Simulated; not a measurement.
Crystal: TiPd2.

```
Pd Ti
1.0
    -1.63740    1.63740    4.38823
     1.63740   -1.63740    4.38823
     1.63740    1.63740   -4.38823
Pd Ti
2 1
Cartesian
  0.0000 0.0000 3.0115
  0.0000 0.0000 5.7650
  0.0000 0.0000 0.0000
```

The cell comes from a database or a generator and needn't be the stable form of this composition.

```yaml
Program: an electronic-structure code
Task: relaxation of cell and atoms
Functional: PBEsol
Potentials_or_basis: built-in PAW
Cutoff: "420 eV (not typed: the program's choice for these potentials)"
k_mesh: 11 × 11 × 11
Occupations: fermi-dirac, width 0.05 eV
Spin: no spin polarisation
```

At the start: volume 15.69 Å³/atom.

Problem. Where does the relaxation end?

Solution. It ends after 5 steps and the volume is 14.91 Å³/atom (-4.9 %); space group I4/mmm (No. 139, to 0.05 Å).

The path:
```
step  energy change (eV)  largest force (eV/Å)  volume (Å³)
   1              0.0000                0.0787        47.06
   2             -0.0634                0.0118        44.98
   3             -0.0643                0.0004        44.70
   4             -0.0643                0.0006        44.73
   5             -0.0637                0.0004        44.73
```

Final structure:
```cif
data_structure
_symmetry_space_group_name_H-M 'P 1'
_symmetry_Int_Tables_number 1
_cell_length_a 4.8614
_cell_length_b 4.8614
_cell_length_c 4.8614
_cell_angle_alpha 141.215
_cell_angle_beta 141.215
_cell_angle_gamma 56.014
_cell_volume 44.73
loop_
_atom_site_label
_atom_site_type_symbol
_atom_site_fract_x
_atom_site_fract_y
_atom_site_fract_z
_atom_site_occupancy
Pd1 Pd 0.34231 0.34231 0.00000 1
Pd2 Pd 0.65769 0.65769 0.00000 1
Ti1 Ti 0.00000 0.00000 0.00000 1
```

Caveat: the plane-wave basis is chosen anew once the cell has moved, so the energies of steps on either side of that aren't comparable; the PAW data sets come from PBE, with cores solved anew for the run's functional, which leaves a small shift of forces and pressure.

Cost: the PBEsol cell relaxation behind this (3 atoms in its input) took 29 s (wall time) on 2 threads of Arm Neoverse V1, with a peak memory of 0.44 GiB. Command: `dft run input.yaml --threads 2 --pin off --max-ram 5632MiB --backend cpu --events-out ev --progress --plain --runs-dir out`. The host was shared, so the time is rough. The program was a development build.
